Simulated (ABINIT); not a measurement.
Input of an ABINIT 10.8.3 (patched build) run:

The input run.abi:

```
# Pseudopotentials
pp_dirpath "./"
pseudos "As.upf, Al.upf"

# Structure
acell 3*1.0
rprim
     0.0000000000     5.3486808231     5.3486808231
     5.3486808231     0.0000000000     5.3486808231
     5.3486808231     5.3486808231     0.0000000000
ntypat 2
znucl 33 13
natom 2
typat 1 2
xcart
     8.0230212347     8.0230212347     8.0230212347
     0.0000000000     0.0000000000     0.0000000000

# Plane-wave basis
ecut 38.0

# k points
kptopt 1
ngkpt 6 6 6
nshiftk 1
shiftk 0.0 0.0 0.0

# Exchange and correlation
ixc 11

# Bands and occupations
nband 13
occopt 3
tsmear 0.00183747

# SCF cycle
nstep 100
tolvrs 1.0e-10

# Output
iomode 3
prtwf 0
prtden 0
prteig 0
prtebands 0
enunit 2
```

Potentials or basis: PseudoDojo NC SR PBE v0.4.1 standard.

The run is started by

```sh
$ abinit run.abi > log 2>&1
```

Q: Predict the band gap on the k mesh.

A: 1.44 eV, indirect (least direct gap 2.04 eV).

 A k mesh can miss the band edges.

Cost: the PBE single point behind this (2 atoms in its input) took 42 s of wall time on one thread of Arm Neoverse N1. The host was shared with other jobs.
